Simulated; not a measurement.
Write a Python script for the Python package of the program (0.2.0) that makes cell relaxations under several functionals of SnS2, space group I-42d. Use (first run): LDA, PAW, the default cutoff (420 eV here), 4×4×4 k-points, fixed occupations.

```
Sn S
1.0
    -2.96325    2.96325    4.91112
     2.96325   -2.96325    4.91112
     2.96325    2.96325   -4.91112
Sn S
2 4
Direct
  0.75000 0.25000 0.50000
  0.00000 0.00000 0.00000
  0.87500 0.88026 0.50526
  0.11974 0.62500 0.99474
  0.37500 0.36974 0.49474
  0.63026 0.12500 0.00526
```

`lattice.py`:
```python
"""Relaxed cell of SnS2 under several functionals."""

import warnings

import dft as az
import numpy as np

def edges_and_angles(cell):
    cell = np.asarray(cell)
    a, b, c = np.linalg.norm(cell, axis=1)
    cosines = cell[1] @ cell[2] / (b * c), cell[0] @ cell[2] / (a * c), cell[0] @ cell[1] / (a * b)
    return (a, b, c, *np.degrees(np.arccos(cosines)))

warnings.simplefilter("ignore", az.DeckWarning)

vectors = np.array([
    [-2.96325, 2.96325, 4.91112],
    [2.96325, -2.96325, 4.91112],
    [2.96325, 2.96325, -4.91112],
])
system = (
    az.Lattice.of(vectors)
    .atom("Sn", (0.75, 0.25, 0.5))
    .atom("Sn", (0.0, 0.0, 0.0))
    .atom("S", (0.875, 0.88026, 0.50526))
    .atom("S", (0.11974, 0.625, 0.99474))
    .atom("S", (0.375, 0.36974, 0.49474))
    .atom("S", (0.63026, 0.125, 0.00526))
)

calculation = (
    system.calculation()
    .kpoints(4)
    .occupations(az.OccupationsMethod.FIXED)
    .relax(cell=True)
)

levels = [("lda", "none"), ("blyp", "d3bj"), ("pbesol", "none")]
print("level            a       b       c    alpha   beta  gamma  V/atom  steps")
for name, dispersion in levels:
    seen = []
    run = calculation.functional(name, dispersion=dispersion).session().plan()
    out = run.execute(on_event=lambda e: seen.append(e) if e["event"] == "relax_step" else None)
    cell = out.lattice.cell_ang
    label = name if dispersion == "none" else f"{name}+{dispersion}"
    print("{:13s} {:7.4f} {:7.4f} {:7.4f} {:6.2f} {:6.2f} {:6.2f}".format(label, *edges_and_angles(cell)), f"{abs(np.linalg.det(cell)) / len(out.lattice.sites):7.3f} {len(seen):5d}")
```

```console
$ python lattice.py
level            a       b       c    alpha   beta  gamma  V/atom  steps
lda            6.4534  6.4534  6.4534 130.63 130.63  72.40  25.218     8
blyp+d3bj      6.5794  6.5794  6.5794 131.86 131.86  70.46  25.805     8
pbesol         6.4405  6.4405  6.4405 126.60 126.60  78.90  27.763     7
```

From smallest to largest: LDA (25.22 Å³ an atom, -12.3 % against the start), BLYP+D3BJ (25.81 Å³ an atom, -10.2 % against the start) and PBEsol (27.76 Å³ an atom, -3.4 % against the start). The spread is 10.1 % in volume.

What to keep in mind:
- Edges and angles are those of the cell as typed, here a primitive one, not of the conventional cell.
- The structure comes from a database of computed cells and needn't be a stable or known phase.
- Run time: 86 s on 1 thread of Arm Neoverse V2, on a shared host, peak memory 0.49 GiB.

(Lines on the test bed's own set-up are left out of the output.)
